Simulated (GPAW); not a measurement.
# GaAs (P6_3mc) in GPAW: notebook, part 2 of 2

GPAW 26.7.0.

### 4 Band structure, r4SCAN, spin-orbit coupling, no magnetisation

File run.py:

```python
import numpy as np
from ase.dft.bandgap import bandgap
from ase.io import read, write
from ase.units import GPa
from gpaw import GPAW, PW
from gpaw.spinorbit import soc_eigenstates

atoms = read('GaAs.cif')

calc = GPAW(mode=PW(600),
            xc='MGGA_X_R4SCAN+MGGA_C_R2SCAN',
            kpts={'size': (6, 6, 3), 'gamma': True},
            occupations={'name': 'fermi-dirac', 'width': 0.05},
            nbands=18,
            convergence={'density': 1e-05, 'energy': 1e-05},
            maxiter=150,
            txt='gpaw.txt')
atoms.calc = calc
energy = atoms.get_potential_energy()
forces = atoms.get_forces()
stress = atoms.get_stress()
calc.write('gs.gpw')
write('result.traj', atoms)
print(f'Energy: {energy:.6f} eV')
print('Forces (eV/A):')
print(forces.round(4))
print('Stress (GPa):', (stress / GPa).round(3))
print('Fermi level:', round(calc.get_fermi_level(), 4), 'eV')
print(f'Gap: {bandgap(calc)[0]:.4f} eV, direct: {bandgap(calc, direct=True)[0]:.4f} eV')

path = atoms.cell.bandpath('GMKGALHA,LM,KH', npoints=100, eps=1e-4)
bs_calc = calc.fixed_density(kpts=path, symmetry='off', nbands=34,
                             convergence={'bands': 'CBM+6.0', 'eigenstates': 1e-6}, txt='bands.txt')
bs = bs_calc.band_structure()
bs.write('bs.json')
print(f'Gap on the path: {bandgap(bs_calc)[0]:.4f} eV')

soc = soc_eigenstates(bs_calc, theta=0, phi=0, ignore_xc_potential=True)
np.savetxt('soc_bands.dat', soc.eigenvalues(), fmt='%.4f')
mesh = soc_eigenstates('gs.gpw', theta=0, phi=0, ignore_xc_potential=True)
np.savetxt('soc_mesh.dat', mesh.eigenvalues(), fmt='%.4f')
print('Fermi level with spin-orbit coupling:', round(mesh.fermi_level, 4), 'eV')
```

File GaAs.cif:

```cif
data_GaAs
_cell_length_a 3.99359044
_cell_length_b 3.99359044
_cell_length_c 6.58610919
_cell_angle_alpha 90.00000000
_cell_angle_beta 90.00000000
_cell_angle_gamma 120.00000000
_space_group_name_H-M_alt 'P1'
_space_group_name_Hall 'P 1'
_space_group_IT_number 1
loop_
_space_group_symop_operation_xyz
'x,y,z'
loop_
_atom_site_label
_atom_site_type_symbol
_atom_site_symmetry_multiplicity
_atom_site_Wyckoff_symbol
_atom_site_fract_x
_atom_site_fract_y
_atom_site_fract_z
_atom_site_occupancy
As1 As 1 a 0.6666666667 0.3333333333 0.8740159000 1
As2 As 1 a 0.3333333333 0.6666666667 0.3740159000 1
Ga1 Ga 1 a 0.6666666667 0.3333333333 0.4999841000 1
Ga2 Ga 1 a 0.3333333333 0.6666666667 0.9999841000 1
```

Potentials or basis: GPAW PAW data sets (gpaw-data 1.2.1), pw.

Command:

```
OMP_NUM_THREADS=1 python run.py
```

gpaw.txt:

```text
__  _  _
 | _ |_)|_||  |
 |__||  | ||/\| - 26.7.0

Input parameters:
  mode=PW(ecut=600.0),
  convergence={'density': 1e-05, 'energy': 1e-05},
  kpts=MonkhorstPack(size=(6, 6, 3), gamma=True),
  maxiter=150,
  nbands=18,
  occupations=Occupations(name='fermi-dirac', width=0.05),
  xc=XC(name='MGGA_X_R4SCAN+MGGA_C_R2SCAN')

Diagonalizing LCAO Hamiltonian
Converting LCAO to pw mode

        Ga
            As

            Ga
        As

Atoms  # Å, Bohr magnetons
|   | symbol |         x |        y |        z |    initial magnetic moments |
|---|--------|-----------|----------|----------|-----------------------------|
| 0 |     As |  1.996795 | 1.152850 | 5.756364 | ( 0.0000,  0.0000,  0.0000) |
| 1 |     As | -0.000000 | 2.305701 | 2.463310 | ( 0.0000,  0.0000,  0.0000) |
| 2 |     Ga |  1.996795 | 1.152850 | 3.292950 | ( 0.0000,  0.0000,  0.0000) |
| 3 |     Ga | -0.000000 | 2.305701 | 6.586004 | ( 0.0000,  0.0000,  0.0000) |

Unit cell  # Å
| periodic |         x |        y |        z |  lengths |     angles |
|----------|-----------|----------|----------|----------|------------|
|      yes |  3.993590 | 0.000000 | 0.000000 | 3.993590 |  90.000000 |
|      yes | -1.996795 | 3.458551 | 0.000000 | 3.993590 |  90.000000 |
|      yes |  0.000000 | 0.000000 | 6.586109 | 6.586109 | 120.000000 |

Number of symmetries: 6
Symmetry operations  # r_c * U_cc + t_c -> r_c
|   | kind |            matrix            |
|---|------|------------------------------|
| 0 |  σ   |  1, 1, 0,  0,-1, 0,  0, 0, 1 |
| 1 |  E   |  1, 0, 0,  0, 1, 0,  0, 0, 1 |
| 2 |  C3  |  0, 1, 0, -1,-1, 0,  0, 0, 1 |
| 3 |  σ   |  0,-1, 0, -1, 0, 0,  0, 0, 1 |
[... 136 lines left out ...]
|iter:   1| |  -60.226616 | -0.54 |       |
|iter:   2| |  -58.646540 | -1.47 | -0.91 |
|iter:   3| |  -58.808793 | -1.63 | -0.92 |
|iter:   4| |  -58.709701 | -2.18 | -1.32 |
|iter:   5| |  -58.702796 | -2.40 | -1.52 |
|iter:   6| |  -58.709467 | -3.58 | -2.22 |
|iter:   7| |  -58.710790 | -4.14 | -2.65 |
|iter:   8| |  -58.710931 | -5.14 | -2.98 |
|iter:   9| |  -58.710937c| -6.25 | -3.69 |
|iter:  10| |  -58.710937c| -7.54c| -4.07 |
|iter:  11| |  -58.710938c| -8.43c| -4.40 |
|iter:  12| |  -58.710938c| -7.51c| -5.03c|

Converged in 12 steps
Energy contributions relative to reference atoms: (reference = -228775.290258)

Energy contributions:
  Kinetic:          52.790443
  Coulomb:         -46.203663
  Zero:             -0.156716
  External:          0.000000
  Xc:              -65.140998
  Entropy:          -0.000006
  Spinorbit:         0.000000
  ----------------------------
  Free energy:     -58.710941
  Extrapolated:    -58.710938

dipole moment: (-0.000036, -0.000057, 20.625698)  # |e|*Ang

Fermi level: 5.107
Eigenvalues  # (at kpt = [0.000, 0.000, 0.000])
| band index |      eig [eV] | occ [0-2] |
|------------|---------------|-----------|
|          0 |        -8.560 |     2.000 |
|          1 |        -6.887 |     2.000 |
|          2 |        -2.219 |     2.000 |
|          3 |         3.372 |     2.000 |
|          4 |         3.372 |     2.000 |
|          5 |         4.479 |     2.000 |
[... 8 lines left out ...]
|         14 |        10.425 |     0.000 |
|         15 |        12.457 |     0.000 |
|        ... |               |           |
|         17 |        13.104 |     0.000 |

Gap: 0.835 eV
Transition (v -> c):
  (s=0, k=0, n=7, [0.00, 0.00, 0.00]) -> (s=0, k=0, n=8, [0.00, 0.00, 0.00])
No difference between direct/indirect transitions

Forces  # eV/Ang
|        x |        y |       z |
|----------|----------|---------|
|  0.00000 |  0.00000 | 0.01487 |  # As   0
| -0.00000 |  0.00000 | 0.01486 |  # As   1
|  0.00000 |  0.00000 | 0.04565 |  # Ga   2
|  0.00000 | -0.00000 | 0.04567 |  # Ga   3

Stress tensor  # eV/Ang^3
|         x |         y |         z |
|-----------|-----------|-----------|
| -0.000330 | -0.000000 |  0.000000 |
| -0.000000 | -0.000330 | -0.000000 |
|  0.000000 | -0.000000 |  0.000373 |

# Writing to gs.gpw (mode='')
```

What came out:

| Property | Result |
| --- | --- |
| Free energy | -58.7109 eV |
| Pressure | 0.0 GPa |
| Band gap on the k mesh | 0.72 eV, direct |
| Band gap along the path | 0.72 eV, direct |

Stress tensor (GPa, compression positive):
```
 0.05  0.00  0.00
 0.00  0.05  0.00
 0.00  0.00 -0.06
```

Levels at the corners of the path, in eV from the valence-band top:
```
point  band 12  band 13  band 14  band 15  band 16  band 17  band 18  band 19  band 20  band 21
    Γ    -0.44    -0.11    -0.11     0.00     0.00     0.72     0.72     0.89     0.89     3.55
    M    -2.94    -2.60    -2.60    -1.39    -1.39     1.44     1.44     2.50     2.50     3.95
    K    -3.28    -3.28    -3.25    -3.02    -3.02     2.32     2.32     4.85     5.08     5.08
    Γ    -0.44    -0.11    -0.11     0.00     0.00     0.72     0.72     0.89     0.89     3.55
    A    -0.97    -0.75    -0.75    -0.75    -0.75     1.63     1.63     1.63     1.63     4.43
    L    -2.43    -2.26    -2.26    -2.26    -2.26     1.41     1.41     1.41     1.41     3.11
    H    -4.05    -1.96    -1.96    -1.91    -1.91     2.21     2.21     2.25     2.25     4.89
    A    -0.97    -0.75    -0.75    -0.75    -0.75     1.63     1.63     1.63     1.63     4.43
    L    -2.43    -2.26    -2.26    -2.26    -2.26     1.41     1.41     1.41     1.41     3.11
    M    -2.94    -2.60    -2.60    -1.39    -1.39     1.44     1.44     2.50     2.50     3.95
    K    -3.28    -3.28    -3.25    -3.02    -3.02     2.32     2.32     4.85     5.08     5.08
    H    -4.05    -1.96    -1.96    -1.91    -1.91     2.21     2.21     2.25     2.25     4.89
```

Caveat: the forces don't sum to zero, a sign of grid noise; spin-orbit coupling was added after a scalar SCF, so levels and gaps hold it while energy, forces, pressure and moments don't; this program's spin-orbit splittings come out too wide for heavy elements; the PAW data sets were made with another functional, which shifts forces and pressure a little.

### 5 Equation of state, LDA

File run.py:

```python
from ase import Atoms
from ase.eos import EquationOfState
from ase.io import Trajectory
from ase.units import GPa
from gpaw import GPAW, PW

atoms = Atoms(['As', 'As', 'Ga', 'Ga'],
              cell=[[3.9935904432, 0.0, 0.0],
                    [-1.9967952216, 3.4585507761, 0.0],
                    [0.0, 0.0, 6.58610919]],
              scaled_positions=[[0.6666666667, 0.3333333333, 0.8740159],
                                [0.3333333333, 0.6666666667, 0.3740159],
                                [0.6666666667, 0.3333333333, 0.4999841],
                                [0.3333333333, 0.6666666667, 0.9999841]],
              pbc=True)

traj = Trajectory('eos.traj', 'w')
volumes, energies = [], []
for x in [0.94, 0.96, 0.98, 1.0, 1.02, 1.04, 1.06]:
    a = atoms.copy()
    a.set_cell(atoms.cell * x**(1 / 3), scale_atoms=True)
    calc = GPAW(mode=PW(800),
                xc='LDA',
                kpts={'size': (6, 6, 3), 'gamma': True},
                occupations={'name': 'fermi-dirac', 'width': 0.05},
                setups='hgh',
                nbands=-10,
                convergence={'density': 1e-05, 'energy': 1e-05},
                maxiter=150,
                txt=f'eos-{x:.2f}.txt')
    a.calc = calc
    energies.append(a.get_potential_energy(force_consistent=True))
    volumes.append(a.get_volume())
    p = -a.get_stress()[:3].mean() / GPa
    calc.write(f'eos-{x:.2f}.gpw')
    traj.write(a)
    print(f'{x:.2f} {volumes[-1]:10.4f} A^3 {energies[-1]:14.6f} eV {p:9.3f} GPa', flush=True)

v0, e0, B = EquationOfState(volumes, energies, eos='birchmurnaghan').fit()
print(f'V0 = {v0:.4f} A^3, E0 = {e0:.6f} eV, B0 = {B / GPa:.2f} GPa')
```

Potentials or basis: HGH pseudopotentials, pw.

Command:

```
OMP_NUM_THREADS=1 python run.py
```

Log:

```text
__  _  _
 | _ |_)|_||  |
 |__||  | ||/\| - 26.7.0

Input parameters:
  mode=PW(ecut=800.0),
  convergence={'density': 1e-05, 'energy': 1e-05},
  kpts=MonkhorstPack(size=(6, 6, 3), gamma=True),
  maxiter=150,
  nbands=-10,
  occupations=Occupations(name='fermi-dirac', width=0.05),
  setups={'default': 'hgh'},
  xc=XC(name='LDA')

Diagonalizing LCAO Hamiltonian
Converting LCAO to pw mode

        Ga
            As

            Ga
        As

Atoms  # Å, Bohr magnetons
|   | symbol |         x |        y |        z |    initial magnetic moments |
|---|--------|-----------|----------|----------|-----------------------------|
| 0 |     As |  1.956033 | 1.129316 | 5.638854 | ( 0.0000,  0.0000,  0.0000) |
| 1 |     As | -0.000000 | 2.258632 | 2.413024 | ( 0.0000,  0.0000,  0.0000) |
| 2 |     Ga |  1.956033 | 1.129316 | 3.225728 | ( 0.0000,  0.0000,  0.0000) |
| 3 |     Ga | -0.000000 | 2.258632 | 6.451558 | ( 0.0000,  0.0000,  0.0000) |

Unit cell  # Å
| periodic |         x |        y |        z |  lengths |     angles |
|----------|-----------|----------|----------|----------|------------|
|      yes |  3.912066 | 0.000000 | 0.000000 | 3.912066 |  90.000000 |
|      yes | -1.956033 | 3.387948 | 0.000000 | 3.912066 |  90.000000 |
|      yes |  0.000000 | 0.000000 | 6.451661 | 6.451661 | 120.000000 |

Number of symmetries: 6
Symmetry operations  # r_c * U_cc + t_c -> r_c
|   | kind |            matrix            |
|---|------|------------------------------|
| 0 |  σ   |  1, 1, 0,  0,-1, 0,  0, 0, 1 |
| 1 |  E   |  1, 0, 0,  0, 1, 0,  0, 0, 1 |
| 2 |  C3  |  0, 1, 0, -1,-1, 0,  0, 0, 1 |
| 3 |  σ   |  0,-1, 0, -1, 0, 0,  0, 0, 1 |
| 4 |  σ   | -1, 0, 0,  1, 1, 0,  0, 0, 1 |
| 5 |  C3  | -1,-1, 0,  1, 0, 0,  0, 0, 1 |

BZ-sampling:
  Number of BZ points: 108
  Number of IBZ points: 17

  Monkhorst-Pack size: [6, 6, 3]
  Monkhorst-Pack shift: [0.08333333333333333, 0.08333333333333333, 0.0]

K-points  # in reciprocal-cell coordinates
|     |                                coordinates |     weight |
|-----|--------------------------------------------|------------|
|   0 | (  0.00000000,   0.00000000,   0.00000000) | 0.00925926 |
|   1 | (  0.00000000,   0.00000000,   0.33333333) | 0.01851852 |
|   2 | (  0.16666667,   0.00000000,  -0.33333333) | 0.05555556 |
|   3 | (  0.16666667,   0.00000000,   0.00000000) | 0.05555556 |
|   4 | (  0.16666667,   0.00000000,   0.33333333) | 0.05555556 |
|   5 | (  0.33333333,  -0.16666667,   0.00000000) | 0.05555556 |
|   6 | (  0.33333333,  -0.16666667,   0.33333333) | 0.11111111 |
|   7 | (  0.33333333,   0.00000000,  -0.33333333) | 0.05555556 |
|   8 | (  0.33333333,   0.00000000,   0.00000000) | 0.05555556 |
|   9 | (  0.33333333,   0.00000000,   0.33333333) | 0.05555556 |
| ... |                                            |            |
|  16 | (  0.50000000,   0.50000000,   0.33333333) | 0.05555556 |

Plane wave coefficients: 4431
Cutoff: 800.0 eV

Spin-components: 1 (collinear spins)
Bands:           18
Projectors:      24
Spin-degeneracy: 2
Datatype:        complex128

Parallelization:
  kpt:    1
  domain: 1
  band:   1

Density:
  Valence electrons: 16.0
  Components: 1
  Grid points: [27 27 45]
  Charge: 0.0  # |e|

Potential:
  Grid points: [27 27 45]

species:
  HGH setup for As
      Valence Z=5, rloc=0.52000
      Local part coeffs: zeros
      Projectors:
          l=0, rc=0.45640
          l=1, rc=0.55056
          l=2, rc=0.68528
      Diagonal coefficients of nonlocal parts:
          l=0:  4.56076,  1.69239, -1.37380
          l=1:  1.81225, -0.64673
          l=2:  0.31237

    LCAO basis set for As:
      Name: atompaw.sz
      This basis set was not loaded from a file
      Number of radial functions: 2
      Number of spherical harmonics: 4
        l=0, rc=8.9500 Bohr: 1s e=-0.539 f=2.000
        l=1, rc=8.9500 Bohr: 1p e=-0.195 f=3.000
      Number of RI-basis functions 0

  HGH setup for Ga
      Valence Z=3, rloc=0.56000
      Local part coeffs: zeros
      Projectors:
          l=0, rc=0.61079
          l=1, rc=0.70460
          l=2, rc=0.98258
      Diagonal coefficients of nonlocal parts:
          l=0:  2.36932, -0.24901, -0.55180
          l=1:  0.74630, -0.51313
          l=2:  0.07544

    LCAO basis set for Ga:
      Name: atompaw.sz
      This basis set was not loaded from a file
      Number of radial functions: 2
      Number of spherical harmonics: 4
        l=0, rc=8.9500 Bohr: 1s e=-0.332 f=2.000
        l=1, rc=8.9500 Bohr: 1p e=-0.094 f=1.000
      Number of RI-basis functions 0

Reference energy: 0.000000  # eV

eigensolver:
  PPCG
  Converge bands: occupied
  niter=2

density mixing:
  MSR1-Mixer
  Pratt-step length: 0.05
  Maximum mixing coefficient: 0.75
  Old densities: 10
  SVD Regularization: 0.005
  Good broyden scale: 1.0
  Trust region scale: 1.0
  Backstep threshold: 4.0
  History deletion threshold: 6.0
  Fourier metric: weight=20.0, sigma=0.015

occupation numbers:
  Fermi-Dirac:
    width: 0.0500  # eV

poisson solver:
  ecut: 6400.0  # eV

xc functional:
  name: None

convergence criteria:
- Maximum integral of absolute [dens]ity change: 1e-05 electrons / valence electron
- Maximum [total energy] change in last 3 cyles: 1e-05 eV / valence electron
- Maximum integral of absolute [eigenst]ate change: 4e-08 eV^2 / valence electron
maximum number of iterations: 150

SCF iterations
|iter     | |      energy | eigst |  dens |
|---------|-|-------------|-------|-------|
|iter:   1| | -472.173300 | -0.28 |       |
|iter:   2| | -472.127381 | -2.30 | -0.87 |
|iter:   3| | -471.844576 | -2.16 | -0.90 |
|iter:   4| | -471.838305 | -3.76 | -1.51 |
|iter:   5| | -471.838270 | -5.12 | -2.15 |
|iter:   6| | -471.838286c| -5.94 | -2.80 |
|iter:   7| | -471.838286c| -7.71c| -3.66 |
|iter:   8| | -471.838287c| -7.51c| -4.12 |
|iter:   9| | -471.838287c| -8.09c| -4.67 |
|iter:  10| | -471.838287c| -8.96c| -5.75c|

Converged in 10 steps
Energy contributions relative to reference atoms: (reference = 0.000000)

Energy contributions:
  Kinetic:         225.613397
  Coulomb:        -565.911655
  Zero:              0.000000
  External:          0.000000
  Xc:             -131.540025
  Entropy:          -0.000006
  Spinorbit:         0.000000
  ----------------------------
  Free energy:    -471.838290
  Extrapolated:   -471.838287

dipole moment: (0.000001, -0.000000, 13.450053)  # |e|*Ang

Fermi level: 4.405
Eigenvalues  # (at kpt = [0.000, 0.000, 0.000])
| band index |      eig [eV] | occ [0-2] |
|------------|---------------|-----------|
|          0 |        -9.219 |     2.000 |
|          1 |        -7.473 |     2.000 |
|          2 |        -3.054 |     2.000 |
|          3 |         2.645 |     2.000 |
|          4 |         2.645 |     2.000 |
|          5 |         3.771 |     2.000 |
|          6 |         3.973 |     2.000 |
|          7 |         3.973 |     2.000 |
|          8 |         4.813 |     0.001 |
|          9 |         4.884 |     0.000 |
|         10 |         7.507 |     0.000 |
|         11 |         7.507 |     0.000 |
|         12 |         7.919 |     0.000 |
|         13 |         9.544 |     0.000 |
|         14 |         9.544 |     0.000 |
|         15 |        11.356 |     0.000 |
|        ... |               |           |
|         17 |        12.123 |     0.000 |

Gap: 0.840 eV
Transition (v -> c):
  (s=0, k=0, n=7, [0.00, 0.00, 0.00]) -> (s=0, k=0, n=8, [0.00, 0.00, 0.00])
No difference between direct/indirect transitions

Stress tensor  # eV/Ang^3
|        x |         y |         z |
|----------|-----------|-----------|
| 0.006660 | -0.000000 |  0.000000 |
| 0.000000 |  0.006660 | -0.000000 |
| 0.000000 | -0.000000 |  0.006903 |

# Writing to eos-0.94.gpw (mode='')
```

Results:

| Property | Result |
| --- | --- |
| Equilibrium volume | 21.10 Å³/atom (rough: see the caveat) |
| Bulk modulus at fixed shape and positions | 80 GPa (rough) |

Energy against volume, from the lowest point:
```csv
volume (Å³/atom),energy (meV/atom)
21.377,0.00
21.832,4.98
22.287,13.83
22.742,26.07
23.197,41.33
23.652,59.16
24.106,79.13
```

Caveat: the minimum lies near or beyond the end of the volumes run; the cell was scaled at fixed shape and fractional positions, which overstates the stiffness of a crystal with free parameters, most of all of layers and chains; HGH potentials are hard and often keep d shells in the core, so these values are rough.

### 6 Overview

| level | potentials or basis | spin | band points | spin axis theta (degrees) | spin axis phi (degrees) | gap on the mesh (eV) | pressure (GPa) | largest force (eV/Å) |
| --- | --- | --- | --- | --- | --- | --- | --- | --- |
| r2SCAN | GPAW PAW data sets (gpaw-data 1.2.1), pw | SOC, no magnetisation | 80 | 90 | 0 | 0.90 | 0.5 | 0.02 |
| PBE | PAW data sets generated in the run's folder for this functional, pw | off | 60 | - | - | 0.53 | 3.8 | 0.02 |
| r4SCAN | GPAW PAW data sets (gpaw-data 1.2.1), pw | SOC, no magnetisation | 100 | 0 | 0 | 0.72 | 0.0 | - |

Alike in all rows: task band structure; cell as given; k mesh 6 × 6 × 3; cutoff (eV) 600; smearing fermi-dirac 0.05 eV.

Caveats: spin-orbit coupling was added after a scalar SCF, so levels and gaps hold it while energy, forces, pressure and moments don't (some runs); this program's spin-orbit splittings come out too wide for heavy elements (some runs); the PAW data sets were made with another functional, which shifts forces and pressure a little (some runs); the forces don't sum to zero, a sign of grid noise (some runs).

Total energies depend on the potentials used, so only differences within one code and one set of settings carry meaning.
